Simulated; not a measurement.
Run this with the Python package of the program (0.2.0) and show what comes out.

`dscf_sns.py`:
```python
# -*- coding: utf-8 -*-
'''Promote one electron across the gap of SnS.'''

import dft as az
from ase import Atoms

XC = 'pbesol'
DISPERSION = 'd3bjatm'
KGRID = (1, 1, 1)
FILLING = 'fermi_dirac'
SIGMA = 0.01
EXTRA_BANDS = 4

atoms = Atoms(
    ['Sn', 'Sn', 'S', 'S'],
    scaled_positions=[
        (0.88, 0.12, 0.25),
        (0.12, 0.88, 0.75),
        (0.651, 0.349, 0.25),
        (0.349, 0.651, 0.75),
    ],
    cell=[
        (2.074, -5.74, 0.0),
        (2.074, 5.74, 0.0),
        (0.0, 0.0, 4.177),
    ],
    pbc=True,
)
cell = az.Crystal.from_ase(atoms)

ground = (
    cell.calculation()
    .basis(34 * az.Ry)
    .functional(XC, dispersion=DISPERSION)
    .kpoints(*KGRID)
    .occupations(FILLING, width=SIGMA)
    .scf(extra_bands=EXTRA_BANDS)
    .band_table()
)
excited = ground.excitation(hole_k=0, hole_band='v1', hole_track='overlap', particle_k=0, particle_band='c1', particle_track='overlap')
low, high = ground.run(threads=1, backend='cpu').report, excited.run(threads=1, backend='cpu').report
share = low['kweights'][0]
top = round(low['n_electrons'] / 2)
print('Kohn-Sham gap at the first k-point:', round(low['eigenvalues_ev'][0][top] - low['eigenvalues_ev'][0][top - 1], 3), 'eV')
print('energy difference per cell:', round(high['lagrangian_ev'] - low['lagrangian_ev'], 4), 'eV; weight of the point', round(share, 4))
print('per electron moved:', round((high['lagrangian_ev'] - low['lagrangian_ev']) / share, 3), 'eV')
```

Output of `python dscf_sns.py`:
```text
RunWarning: ΔSCF particle (k=0): cluster selection [20, 21, 22], counted from 0, overshoots the anchor rank 1 — it holds more bands than the level has, and the excitation is spread over them until it [...]
Kohn-Sham gap at the first k-point: 4.165 eV
energy difference per cell: 4.3682 eV; weight of the point 1.0
per electron moved: 4.368 eV
```
(Warnings from the package without file and line, shortened, repeats left out.)

What to keep in mind:
- Semilocal gaps usually lie well under measured ones.
- The computed bands are complete only to about 2.5 eV above the Fermi level.
- The k-point mesh is coarse, and energy and stress weren't tested for convergence.
- Of the deposited cell: it was measured well above room temperature.
- This is a high-temperature or high-pressure form, not the ambient phase.
- The structure is a deposited one; some such entries were measured under pressure or heat, so a shift against it needn't be the functional's error alone.
- Gaps and levels are Kohn-Sham values on a finite set of k-points, without spin-orbit coupling.
- One k-point of a small cell stands for a dense array of excitations, so this isn't the optical gap of the solid.
- Finished in 3.5 s on 1 thread of Arm Neoverse V2, on a shared host, peak memory 0.38 GiB.
